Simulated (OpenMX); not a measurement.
# ScAl3 (Pm-3m) in OpenMX: band structure with PBE

Aim: the band structure of ScAl3 with PBE.

Program: OpenMX 3.8.5. These are calculated values, not measurements. Logs are shortened: lines on timing, memory, paths and dates and some standing lists are left out, and cuts for length are marked.

## Step 1: The crystal as given

Symmetry: Pm-3m, No. 221, cubic system. Conventional cell: a = 4.088 Å, b = 4.088 Å, c = 4.088 Å, α = 90.00°, β = 90.00°, γ = 90.00°. Sc (site symmetry m-3m) is surrounded by 12 Al at 2.89 Å. Around Al (site symmetry 4/mmm) lie 4 Sc at 2.89 Å and 8 Al at 2.89 Å.

The cell is a database's computed one.

## Step 2: Band structure, PBE

Input file ScAl3.dat:

```
System.CurrrentDirectory             ./
System.Name                          ScAl3
DATA.PATH                            ./DFT_DATA13
level.of.stdout                      1
level.of.fileout                     0
Species.Number                       2
<Definition.of.Atomic.Species
  Sc  Sc7.0-s3p2d2           Sc_PBE13
  Al  Al7.0-s2p2d1           Al_PBE13
Definition.of.Atomic.Species>

Atoms.Number                         4
Atoms.SpeciesAndCoordinates.Unit     FRAC
<Atoms.SpeciesAndCoordinates
    1  Sc    0.0000000000    0.0000000000    0.0000000000   5.500  5.500
    2  Al    0.5000000000    0.5000000000    0.0000000000   1.500  1.500
    3  Al    0.0000000000    0.5000000000    0.5000000000   1.500  1.500
    4  Al    0.5000000000    0.0000000000    0.5000000000   1.500  1.500
Atoms.SpeciesAndCoordinates>

Atoms.UnitVectors.Unit               Ang
<Atoms.UnitVectors
     4.0878065700    0.0000000000    0.0000000000
     0.0000000000    4.0878065700    0.0000000000
     0.0000000000    0.0000000000    4.0878065700
Atoms.UnitVectors>

scf.XcType                           GGA-PBE
scf.SpinPolarization                 off
scf.ElectronicTemperature            580.226
scf.energycutoff                     400.0
scf.maxIter                          100
scf.EigenvalueSolver                 band
scf.Kgrid                            7 7 7
scf.Mixing.Type                      rmm-diisk
scf.Init.Mixing.Weight               0.05
scf.Min.Mixing.Weight                0.001
scf.Max.Mixing.Weight                0.3
scf.Mixing.History                   25
scf.Mixing.StartPulay                8
scf.criterion                        1.0e-8
scf.stress.tensor                    on
MD.Type                              nomd
Band.dispersion                      on
Band.Nkpath                          6
<Band.kpath
   11   0.000000  0.000000  0.000000    0.000000  0.500000  0.000000  G X
   11   0.000000  0.500000  0.000000    0.500000  0.500000  0.000000  X M
   15   0.500000  0.500000  0.000000    0.000000  0.000000  0.000000  M G
   18   0.000000  0.000000  0.000000    0.500000  0.500000  0.500000  G R
   15   0.500000  0.500000  0.500000    0.000000  0.500000  0.000000  R X
   11   0.500000  0.500000  0.000000    0.500000  0.500000  0.500000  M R
Band.kpath>
```

Potentials or basis: OpenMX 2013 PBE set, Sc7.0-s3p2d2, Al7.0-s2p2d1, grid cutoff 400 Ry.

On the command line:

```bash
openmx ScAl3.dat -nt 1 > ScAl3.std
```

ScAl3.out:

```text
Required cutoff energy (Ryd) for 3D-grids = 400.0000
      Used cutoff energy (Ryd) for 3D-grids = 397.1125, 397.1125, 397.1125
  Num. of grids of a-, b-, and c-axes = 49, 49, 49

  Num.Grid1.    49
  Num.Grid2.    49
  Num.Grid3.    49

  Cell_Volume =    460.964541087003 (Bohr^3)
  GridVol     =      0.003918133950 (Bohr^3)
  Cell vectors (bohr) of the grid cell (gtv)
    gtv_a =  0.157649679829,  0.000000000000,  0.000000000000
    gtv_b =  0.000000000000,  0.157649679829,  0.000000000000
    gtv_c =  0.000000000000,  0.000000000000,  0.157649679829
    |gtv_a| =  0.157649679829
    |gtv_b| =  0.157649679829
    |gtv_c| =  0.157649679829

***********************************************************

***********************************************************
                  SCF history at MD= 1
***********************************************************

   SCF=   1  NormRD=  1.000000000000  Uele= -15.193126746271
   SCF=   2  NormRD=  0.522621605926  Uele= -15.174321760620
   SCF=   3  NormRD=  0.475348342090  Uele= -15.158497789544
   SCF=   4  NormRD=  0.320039077231  Uele= -15.112632782012
   SCF=   5  NormRD=  0.221144799507  Uele= -15.136236266415
   SCF=   6  NormRD=  0.154256664624  Uele= -15.146368395728
   SCF=   7  NormRD=  0.108036111648  Uele= -15.152693047083
   SCF=   8  NormRD=  0.075891393693  Uele= -15.156516140557
   SCF=   9  NormRD=  0.002533481027  Uele= -15.163388400711
   SCF=  10  NormRD=  0.001810963466  Uele= -15.161939717530
   SCF=  11  NormRD=  0.000734956688  Uele= -15.163054148206
   SCF=  12  NormRD=  0.000020557086  Uele= -15.162714874088
   SCF=  13  NormRD=  0.000000137432  Uele= -15.162722528391
   SCF=  14  NormRD=  0.000000005903  Uele= -15.162722565375
   SCF=  15  NormRD=  0.000000004040  Uele= -15.162722565493

***********************************************************
        Total energy (Hartree) at MD = 1
***********************************************************

  Uele.        -15.162722565493

  Ukin.         20.638398012837
  UH0.        -504.722414114416
  UH1.           0.007805235422
  Una.         -28.974770759192
  Unl.           4.641538233043
  Uxc0.         -5.158244102441
  Uxc1.         -5.158244102441
  Ucore.       464.347764839789
  Uhub.          0.000000000000
  Ucs.           0.000000000000
  Uzs.           0.000000000000
  Uzo.           0.000000000000
  Uef.           0.000000000000
  UvdW           0.000000000000
  Utot.        -54.378166757399

  Note:
[... 19 lines left out ...]
  (see also PRB 72, 045121(2005) for the energy contributions)

  Chemical potential (Hartree)      -0.191240090225

***********************************************************
           Eigenvalues (Hartree) of SCF KS-eq.
***********************************************************

   Chemical Potential (Hatree) =  -0.19124009022513
   Number of States            =  20.00000000000000
   Eigenvalues
              Up-spin           Down-spin

   kloop=0
   k1=  -0.42857 k2=  -0.42857 k3=  -0.42857

    1   -1.98655386202465  -1.98655386202465
    2   -1.20510041641338  -1.20510041641338
    3   -1.20508769087543  -1.20508769087543
    4   -1.20508766292754  -1.20508766292754
    5   -0.40185931667997  -0.40185931667997
    6   -0.36569638710283  -0.36569638710283
[... 20 lines left out ...]
    5   -0.42854774199583  -0.42854774199583
    6   -0.37915597593786  -0.37915597593786
[... 9 lines left out ...]
   16   -0.03696245021913  -0.03696245021913
   17   -0.03027305766134  -0.03027305766134
   [... 41 higher levels ...]

   [... 169 further k-points ...]

   kloop=171
   k1=   0.00000 k2=  -0.00000 k3=   0.00000

    1   -1.98688911955900  -1.98688911955900
    2   -1.20451794504874  -1.20451794504874
    3   -1.20451793436483  -1.20451793436483
    4   -1.20451790315197  -1.20451790315197
    5   -0.55860566574715  -0.55860566574715
    6   -0.28547355160257  -0.28547355160257
[... 9 lines left out ...]
   16   -0.00827617629102  -0.00827617629102
   17    0.02439502852206   0.02439502852206
   [... 41 higher levels ...]

***********************************************************
                   Mulliken populations
***********************************************************

  Total spin moment (muB)   0.000000000

                    Up spin      Down spin     Sum           Diff
      1   Sc      5.537109857  5.537109857  11.074219714   0.000000000
      2   Al      1.487630062  1.487630062   2.975260123   0.000000000
      3   Al      1.487630062  1.487630062   2.975260125   0.000000000
      4   Al      1.487630019  1.487630019   2.975260038   0.000000000

 Sum of MulP: up   =    10.00000 down          =    10.00000
              total=    20.00000 ideal(neutral)=    20.00000

  Decomposed Mulliken populations

    1   Sc          Up spin      Down spin     Sum           Diff
            multiple
  s           0    1.003853130  1.003853130   2.007706260   0.000000000
   sum over m      1.003853130  1.003853130   2.007706260   0.000000000
  s           1    0.233824284  0.233824284   0.467648567   0.000000000
   sum over m      0.233824284  0.233824284   0.467648567   0.000000000
  s           2   -0.008470080 -0.008470080  -0.016940161   0.000000000
   sum over m     -0.008470080 -0.008470080  -0.016940161   0.000000000
   sum over m+mul  1.229207334  1.229207334   2.458414667   0.000000000
  px          0    1.004068106  1.004068106   2.008136212   0.000000000
  py          0    1.004068126  1.004068126   2.008136252   0.000000000
  pz          0    1.004068122  1.004068122   2.008136244   0.000000000
   sum over m      3.012204354  3.012204354   6.024408708   0.000000000
  px          1    0.098138766  0.098138766   0.196277531   0.000000000
  py          1    0.098139089  0.098139089   0.196278179   0.000000000
  pz          1    0.098139043  0.098139043   0.196278086   0.000000000
[... 74 lines left out ...]
   sum over m      0.823985567  0.823985567   1.647971134   0.000000000
  px          1   -0.006512250 -0.006512250  -0.013024499   0.000000000
  py          1   -0.008072680 -0.008072680  -0.016145359   0.000000000
  pz          1   -0.006512328 -0.006512328  -0.013024656   0.000000000
   sum over m     -0.021097257 -0.021097257  -0.042194515   0.000000000
   sum over m+mul  0.802888310  0.802888310   1.605776620   0.000000000
  d3z^2-r^2   0    0.032110305  0.032110305   0.064220609   0.000000000
  dx^2-y^2    0    0.020878485  0.020878485   0.041756969   0.000000000
  dxy         0    0.047139714  0.047139714   0.094279428   0.000000000
  dxz         0    0.008994822  0.008994822   0.017989645   0.000000000
  dyz         0    0.047139787  0.047139787   0.094279573   0.000000000
   sum over m      0.156263112  0.156263112   0.312526224   0.000000000
   sum over m+mul  0.156263112  0.156263112   0.312526224   0.000000000

***********************************************************
       xyz-coordinates (Ang) and forces (Hartree/Bohr)
***********************************************************

<coordinates.forces
  4
    1    Sc     0.00000   0.00000   0.00000   0.000000000050  0.000000000000 -0.000000000000
    2    Al     2.04390   2.04390   0.00000  -0.000000000014 -0.000000000000 -0.000000000000
    3    Al     0.00000   2.04390   2.04390  -0.000000000021  0.000000000000 -0.000000000000
    4    Al     2.04390   0.00000   2.04390  -0.000000000014 -0.000000000000  0.000000000000
coordinates.forces>

***********************************************************
       Fractional coordinates of the final structure
***********************************************************

     1     Sc     0.00000000000000   0.00000000000000   0.00000000000000
     2     Al     0.50000000000000   0.50000000000000   0.00000000000000
     3     Al     0.00000000000000   0.50000000000000   0.50000000000000
     4     Al     0.50000000000000   0.00000000000000   0.50000000000000
```

ScAl3.std:

```text
*******************************************************
 Welcome to OpenMX   Ver. 3.8.5
 Copyright (C), 2002-2014, T. Ozaki
 OpenMX comes with ABSOLUTELY NO WARRANTY.
 This is free software, and you are welcome to
 redistribute it under the constitution of the GNU-GPL.
*******************************************************
[... 238 lines left out ...]
  Uzs   =       0.000000000000
  Uzo   =       0.000000000000
  Uef   =       0.000000000000
  UvdW  =       0.000000000000
  Utot  =     -54.378166757399

*******************************************************
             MD or geometry opt. at MD = 1
*******************************************************

outputting data on grids to files...

The calculation was normally finished.
```

Wall time 5.7 min (1 thread of Intel Xeon Platinum 8175M at 2.50GHz (Skylake/Cascade Lake), shared host); peak memory 0.98 GiB.

What came out:

- Free energy: -1479.7179 eV
- Pressure: 0.5 GPa
- Band gap along the path: none (metal or under the smearing width)
- Mulliken charges: Sc -0.07; Al +0.02 e

Levels at the corners of the path, in eV from the Fermi level:
```tsv
point	band 6	band 7	band 8	band 9	band 10	band 11	band 12	band 13	band 14	band 15
Γ	-2.56	-2.56	-1.73	-1.73	-1.73	1.34	1.38	1.38	1.38	4.98
X	-7.29	-1.64	-1.64	-1.40	1.10	1.12	1.12	1.44	1.73	2.29
M	-5.60	-5.60	-4.30	-0.47	-0.47	1.28	1.51	2.19	2.61	3.75
Γ	-2.56	-2.56	-1.73	-1.73	-1.73	1.34	1.38	1.38	1.38	4.98
R	-4.76	-4.76	-4.41	-2.89	-2.89	-2.89	1.03	2.69	2.69	4.14
X|M	-7.29	-1.64	-1.64	-1.40	1.10	1.12	1.12	1.44	1.73	2.29
R	-4.76	-4.76	-4.41	-2.89	-2.89	-2.89	1.03	2.69	2.69	4.14
```

Caveat: Mulliken charges move with the basis; the basis of atomic orbitals isn't converged, which shifts pressures, moduli and gaps.
